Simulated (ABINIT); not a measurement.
CaF2 (Fluorite):

```
CELL_PARAMETERS angstrom
0.00000 2.73100 2.73100
2.73100 0.00000 2.73100
2.73100 2.73100 0.00000
ATOMIC_POSITIONS crystal
Ca 0.00000 0.00000 0.00000
F 0.75000 0.75000 0.75000
F 0.25000 0.25000 0.25000
```

Base run:

```yaml
Program: ABINIT 10.8.3 (patched build)
Functional: BLYP
Potentials_or_basis: JTH PAW PBE v2.0
Cutoff: 626 eV
k_mesh: 8 × 8 × 8
Occupations: fermi-dirac, width 0.05 eV
Spin: no spin polarisation
```

Its results: band gap on the k mesh 7.39 eV, indirect (least direct gap 7.64 eV); pressure 3.7 GPa.

Problem. After a change of settings the same cell gave: band gap on the k mesh 7.34 eV, indirect (least direct gap 7.60 eV); pressure -0.7 GPa. Which change was it?
A. functional from BLYP to HCTH407
B. functional from BLYP to AM05
C. functional from BLYP to PW91
D. functional from BLYP to WC

Solution. B.

AM05 binds more tightly than BLYP, so the same cell stands under less pressure.

Caveats: the PAW data sets were made with another functional, which shifts forces and pressure a little.

Runs at the PBE level aren't shown here.

Cost: 10 timed runs behind this (inputs of 3 atoms) needed 56 s to 2.8 min of wall time each (median 68 s), on one thread of Arm Neoverse V1 or Arm Neoverse V2. Of these: BLYP band structure, 57 s; PW91 band structure, 95 s. The times give a sense of scale, and aren't a controlled comparison. The hosts were shared with other jobs.
